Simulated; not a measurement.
Crystal: Ti2Te2P.

```
Te Ti P
1.0
     1.82518    1.05377    9.94446
    -1.82518    1.05377    9.94446
     0.00000   -2.10754    9.94446
Te Ti P
2 2 1
Direct
  0.77175 0.77175 0.77175
  0.22825 0.22825 0.22825
  0.37784 0.37784 0.37784
  0.62216 0.62216 0.62216
  0.00000 0.00000 0.00000
```

The cell is a database's computed one.

Base run:

* Program: an electronic-structure code
* Functional: PBEsol
* Potentials or basis: built-in PAW
* Cutoff: 420 eV (not typed: the program's choice for these potentials)
* k mesh: 6 × 6 × 6
* Occupations: fermi-dirac, width 0.05 eV
* Spin: no spin polarisation

Its results: band gap on the k mesh none (metal or under the smearing width); pressure -3.1 GPa; largest force 0.193 eV/Å.

**Question.** The run is repeated on the same cell with these changes: hubbard terms from none to Ti d U = 8 eV; hubbard projectors from none to ortho-atomic (the default). What comes out?

**Answer.** Band gap on the k mesh none (metal or under the smearing width); pressure 10.6 GPa; largest force 1.297 eV/Å.

Caveats: the PAW data sets come from PBE, with cores solved anew for the run's functional, which leaves a small shift of forces and pressure; U without spin polarisation on a metal has little footing (some runs); the U is typed as a test and isn't derived for this compound (some runs); forces of over 1 eV/Å show positions far from the minimum, so gaps and moduli don't describe the material at rest (some runs).

Wall-clock times with 5 atoms in the input: PBEsol single point, 6.7 s; PBEsol+U single point, 14 s. They ran on 2 threads of Arm Neoverse V1. Launch command: `dft run input.yaml --threads 2 --pin off --max-ram 5632MiB --backend cpu --events-out ev --progress --plain --runs-dir out`. This isn't a like-for-like benchmark. The hosts were shared, and the program was a development build.
